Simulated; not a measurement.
The system is MnS.

```
Mn S
1.0
     0.00000    2.60450    2.60450
     2.60450    0.00000    2.60450
     2.60450    2.60450    0.00000
Mn S
1 1
Cartesian
  0.0000 0.0000 0.0000
  2.6045 2.6045 2.6045
```

| Item | Value |
| --- | --- |
| Program | unnamed code |
| Task | relaxation of cell and atoms |
| Functional | PBEsol |
| Dispersion | D4 |
| Potentials or basis | all-electron LAPW, scalar-relativistic |
| Basis error allowed | 0.001 eV/atom |
| k mesh | 9 × 9 × 9 |
| Occupations | fermi-dirac, width 0.05 eV |
| Spin | collinear spin, ferromagnetic start |
| Starting moments | [4.0, 0.0] μB |

At the start: volume 17.67 Å³/atom.

How do energy, volume and symmetry change on relaxing?

Over 7 steps the energy falls by 112.1 meV/atom and the volume is 14.46 Å³/atom (-18.2 %); space group Fm-3m (No. 225, to 0.05 Å); moment 3.94 μB per cell.

Step by step:
| step | energy change (eV) | largest force (eV/Å) | volume (Å³) |
| --- | --- | --- | --- |
| 1 | 0.0000 | 0.0000 | 35.33 |
| 2 | -0.1590 | 0.0000 | 31.84 |
| 3 | -0.2130 | 0.0000 | 27.93 |
| 4 | -0.2218 | 0.0000 | 29.37 |
| 5 | -0.2240 | 0.0000 | 28.80 |
| 6 | -0.2242 | 0.0000 | 28.91 |
| 7 | -0.2242 | 0.0000 | 28.91 |

Final structure:
```
Mn S
1.0
     0.00000    2.43599    2.43599
     2.43599    0.00000    2.43599
     2.43599    2.43599    0.00000
Mn S
1 1
Direct
  0.00000 0.00000 0.00000
  0.50000 0.50000 0.50000
```

Caveat: the volume moved by over 15 %; the volume moved by -18 % from the deposited cell, more than functionals usually miss; a cell with one magnetic atom can't hold antiferromagnetic order, which such compounds often take.

The PBEsol+D4 cell relaxation behind this (2 atoms in its input) took 34 s (wall time) on 2 threads of Arm Neoverse V2, with a peak memory of 0.41 GiB. The command was `dft run input.yaml --threads 2 --pin off --max-ram 6144MiB --backend cpu --events-out ev --progress --plain --runs-dir out`. The host was shared, and the program was a development build.
